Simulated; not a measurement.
**Pt2W: squeezing one contact**

An exercise on one series of results from a longer session: the logs are not shown, and one member is left open.

Computed with an electronic-structure code (DFT PBE, with the methods named in each step, unless a step's input says otherwise).

3 further runs of the same task are left out: 3 that didn't finish. Runs told in other sessions of the task aren't counted.

## The structure to begin with

The structure is orthorhombic, space group Immm (No. 71). Conventional cell: a = 2.773 Å, b = 3.964 Å, c = 8.307 Å, α = 90.00°, β = 90.00°, γ = 90.00°. Pt (site symmetry mm2) has 7 Pt at 2.71 to 2.82 Å and 5 W at 2.77 to 2.80 Å in its first shell of neighbours. W (site symmetry mmm) has 2 W at 2.77 Å and 10 Pt at 2.77 to 2.80 Å in its first shell of neighbours.

As a file:

```cif
data_structure
_symmetry_space_group_name_H-M 'P 1'
_symmetry_Int_Tables_number 1
_cell_length_a 4.8063
_cell_length_b 4.8063
_cell_length_c 4.8063
_cell_angle_alpha 146.470
_cell_angle_beta 131.287
_cell_angle_gamma 60.434
_cell_volume 45.65
loop_
_atom_site_label
_atom_site_type_symbol
_atom_site_fract_x
_atom_site_fract_y
_atom_site_fract_z
_atom_site_occupancy
Pt1 Pt 0.66322 0.66322 0.00000 1
Pt2 Pt 0.33678 0.33678 0.00000 1
W1 W 0.00000 0.00000 0.00000 1
```

Atoms are numbered in the order of the input: Pt1, Pt2, W3.

The first run:

input.yaml reads:

```yaml
crystal:
  lattice:
    - [-1.38636625, 1.98220299, 4.153262805]
    - [1.38636625, -1.98220299, 4.153262805]
    - [1.38636625, 1.98220299, -4.153262805]
  atoms:
    - { symbol: Pt, position: [0.6632247, 0.6632247, 0.0] }
    - { symbol: Pt, position: [0.3367753, 0.3367753, 0.0] }
    - { symbol: W, position: [0.0, 0.0, 0.0] }
kpoints:
  mp_grid: { grid: [13, 13, 13] }
scf:
  occupations: { method: fermi_dirac, width: 0.05 }
hamiltonian:
  xc: pbe
  pseudopotentials: { kind: paw }
output:
  forces: true
  stress: true
  eigenvalues: true
  efg: { contact_densities: true }
  populations: true
  write_density: true
  write_potential: true
  elf: true
  volumetric_format: npy
```

Launch:

```console
dft run input.yaml --threads 1 --pin off --max-ram 3072MiB --backend cpu --events-out ev --progress --plain --runs-dir out
```

Among the steps run: Shortest bond scaled by 1, PAW; Shortest bond scaled by 0.94, PAW; Shortest bond scaled by 0.88, PAW; Shortest bond scaled by 0.76, PAW; Shortest bond scaled by 0.58, PAW; Shortest bond scaled by 0.58, PAW (source dft).

One table of the session follows, with a row left open; its other results are not shown here.

| method | length (Å) | F from the given length (eV/cell) | force along the bond (eV/Å) | pressure (GPa) | largest force (eV/Å) |
| --- | --- | --- | --- | --- | --- |
| PAW | 1.573 | ? | ? | ? | ? |
| PAW | 2.061 | 5.261 | 22.869 | 64.28 | 22.869 |
| PAW | 2.386 | 0.901 | 6.465 | 18.20 | 6.465 |
| PAW | 2.549 | 0.194 | 2.534 | 8.68 | 2.534 |
| PAW | 2.712 | 0.000 | 0.015 | 4.99 | 0.015 |
| PAW (source dft) | 1.573 | – | 121.157 | 283.31 | 121.157 |

**Question.** Estimate the row for PAW, 1.573.

The run gave: F from the given length (eV/cell): 34.547; force along the bond (eV/Å): 126.252; pressure (GPa): 291.95; largest force (eV/Å): 126.252.

Caveats from the session: Warnings in the runs' records: gradients without spin orbit.

Time and hardware: 6 timed runs behind this (inputs of 3 atoms) took 16 to 57 s of wall time each (median 18 s), on one thread of AMD EPYC 7R13 (Zen 3). The hosts were shared with other jobs. The program was a development build.
